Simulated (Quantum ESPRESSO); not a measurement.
Crystal: HgS.

```
Hg S
1.0
     0.00000    2.92585    2.92585
     2.92585    0.00000    2.92585
     2.92585    2.92585    0.00000
Hg S
1 1
Direct
  0.00000 0.00000 0.00000
  0.75000 0.75000 0.75000
```

Measurements of this composition are mostly on another form, of space group No. 152.

| Item | Value |
| --- | --- |
| Program | Quantum ESPRESSO 7.5 |
| Task | phonons |
| Functional | LDA |
| Potentials or basis | JTH 2.0 LDA |
| Cutoff | 490 eV |
| Density cutoff | 2939 eV |
| k mesh | 7 × 7 × 7 |
| Occupations | gaussian, width 0.272 eV |
| Spin | no spin polarisation |
| Form of the LDA correlation | PW92 |
| Mixing beta | 0.5 |
| Most SCF iterations | 120 |
| SCF threshold | 4e-10 Ry |
| Diago david ndim | 3 |

The cell and the atoms were relaxed first, to 24.60 Å³/atom (a = 4.113 Å, b = 4.113 Å, c = 4.113 Å, α = 60.00°, β = 60.00°, γ = 60.00°), and the response was taken there.

At W the frequencies are 30 39 96 274 277 286 cm⁻¹, at a pressure of 0.0 GPa.

Question: How do the modes respond when the cell is scaled evenly, at fixed shape?

Answer: The highest mode has a Grüneisen parameter of 1.63 and moves by +6.9 cm⁻¹ per GPa. 2 of the listed modes soften on compression, the most with -2.62. The pressures give a bulk modulus of about 68 GPa.

Frequencies at 99 % and 101 % of the volume (pressures 0.7 and -0.6 GPa), ions relaxed:
```csv
mode,99 % (cm⁻¹),101 % (cm⁻¹),Grüneisen parameter
1,29.3,30.9,-2.62
2,38.2,39.2,-1.34
3,97.9,95.1,1.44
4,278.7,269.8,1.63
5,281.7,272.2,1.71
6,290.9,281.5,1.63
```

Modes are matched by their order; those that don't vary smoothly over the three volumes are left out.

Caveat: the mesh is thin for the phonons of a metal; the cutoff is low for these files, which shifts pressure and relaxed volume; the q point doesn't lie on the k mesh, which can shift a metal's frequencies strongly unless the mesh is converged.

Timing: the LDA phonon run behind this took 24 min of wall time on one thread of Arm Neoverse V1. The host was shared with other jobs, which can slow a run.
